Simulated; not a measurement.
## What moves the pressure of Pt?

```
CELL_PARAMETERS angstrom
0.00000 1.97158 1.97158
1.97158 0.00000 1.97158
1.97158 1.97158 0.00000
ATOMIC_POSITIONS crystal
Pt 0.00000 0.00000 0.00000
```

Structure from Materials Project entry mp-126 (possibly hypothetical), not relaxed further.

These are results of an electronic-structure code, DFT, LDA, all-electron LAPW, scalar-relativistic, not measurements.

Numerical set-up: a Γ-centred 16×16×16 k mesh, Fermi–Dirac smearing of 0.05 eV, basis error target 0.25 meV/atom, no spin polarisation.

Spin–orbit coupling is off unless a change turns it on.

In this reference run the pressure is -10.5 GPa (positive in compression). Each change below is made alone, on the same k mesh, with fractional coordinates held unless an atom is moved; x, y and z are the Cartesian axes.

(1) Order the changes by the shift of the pressure, most negative first.
A. functional pbesol
B. no relativity
C. spin-orbit coupling on
D. functional r2scan
E. volume scaled by 1.02
F. functional pbe

## Answers

(1) E (-4.7 GPa), C (+0.7 GPa), A (+5.2 GPa), D (+9.9 GPa), F (+15.8 GPa), B (+32.9 GPa).

Cost: 7 timed runs behind this needed 23 s to 3.3 min of wall time each (median 29 s), on one thread (processor not recorded). The program was a development build.
